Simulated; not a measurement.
**AlN: from supercell energies to defect levels (As on the N site)**

Method: DFT PBE, scalar-relativistic, plane waves, PAW. Run with 420 eV cutoff, 2×2×2 k-mesh, shifted by half a step, Gaussian smearing of 0.01 eV, collinear spin in charge +1, -1 alone.

Host crystal, relaxed:

```
Al N
1.0
     0.00000    2.20159    2.20159
     2.20159    0.00000    2.20159
     2.20159    2.20159    0.00000
Al N
1 1
Direct
  0.00000 0.00000 0.00000
  0.75000 0.75000 0.75000
```

The As on the N site was set at (0.750, 0.750, 0.750) of the host cell, in a supercell of 32 sites (341 Å³), relaxed at fixed cell in each charge q, from a start with the atoms near it displaced at random. The host's Kohn–Sham gap is 3.31 eV and its static dielectric constant 8.7 (mean). For each charge: the supercell's free energy over the neutral one with q electrons exchanged at the valence band top, F(q) − F(0) + qE_v; the image-charge term; and the term that aligns the potential far from the defect with the host's.

| q | F(q) − F(0) + qE_v (eV) | image charge (eV) | alignment (eV) |
| --- | --- | --- | --- |
| +1 | -1.453 | 0.344 | 0.454 |
| 0 | 0.000 | 0.000 | 0.000 |
| -1 | 4.060 | 0.344 | -0.685 |

Question: Add the terms and find the levels between neighbouring charges, ε(q/q′) = [A(q′) − A(q)]/(q − q′), with and without the two corrections.

Answer: A(q): -0.656 eV for +1, 0.000 eV for 0, 3.718 eV for -1.
```json
{"level": "(+1/0)", "corrected (eV over E_v)": "0.66", "uncorrected (eV)": "1.45"}
{"level": "(0/-1)", "corrected (eV over E_v)": "3.72", "uncorrected (eV)": "4.06"}
```

As a check, a point charge in a simple cubic cell of this volume has q²αe²/(2εL) = 0.338 q² eV (e² = 14.40 eV Å, α = 2.837, L = 6.99 Å); the shape of the real cell can change it somewhat. The term grows as q², so it pushes donor levels down and acceptor levels up. The program doubts the alignment for q = +1, -1, so levels beside it are uncertain by about that term.

Question: Which of these charges is lowest with the Fermi level at the valence band top, at mid-gap and at the conduction band bottom?

Answer: The line A(q) + qE_F that lies lowest gives the charge: +1 at E_F = 0.00 eV, 0 at E_F = 1.66 eV, 0 at E_F = 3.31 eV. (0/-1) falls outside this Kohn–Sham gap, so the change of charge isn't reached within it; the real gap is usually wider and may hold a localised level, while a level that comes from a carrier in the host's bands only marks the band edge and moves with it. In charge +1, -1 the cell has partly filled levels, from a carrier spread over the host's bands, a defect level that the small cell broadens into a band, or a degenerate defect level, so the levels beside it are doubtful. In charge -1 the extra carrier may sit in the host's bands, sampled away from their edge; a term of -0.41 eV would put the level beside it at that edge (it also undoes corrections that don't apply to a spread carrier) and isn't included above. Charges beyond those computed could lie lower near the band edges.

Question: The neutral defect forms at 5.36 eV with atoms taken from and returned to the elements. What are the formation energies at those three Fermi levels, and what share of sites would hold the defect at 1200 K with E_F at mid-gap, if the host still stood at that temperature?

Answer: E_f = E_f(0) + A(q) + qE_F = 4.70, 5.36, 5.36 eV. In the dilute limit the share is exp(−E_f/k_BT) = exp(−5.359/0.1034) = 3.1×10⁻²³, leaving out degeneracy and vibrational entropy. Both elements stand at their elemental potentials, a limit that the host or competing compounds often put out of reach. The small cell and the narrow Kohn–Sham gap leave errors of tenths of an eV or more, which change the share by orders of magnitude.

This zinc-blende form isn't the usual stable structure of the compound.

Cost: 7 of the runs behind this took 1.1 to 39 s of wall time each (median 15 s), on 1 to 4 threads of AMD EPYC 9R45 (Zen 5) or Intel Xeon 6975P-C (Granite Rapids), where recorded. For example: PBE single point, 1.1 s on 4 threads; PBE relaxation (3 runs), 15 to 39 s each on 4 threads. Launch command of the longest: `dft run input.yaml --threads 4 --pin off --max-ram 10240MiB --backend cpu --events-out ev --progress --plain --runs-dir out`. The times give a sense of scale, and aren't a controlled comparison. Some machines were shared, and the program was a development build.
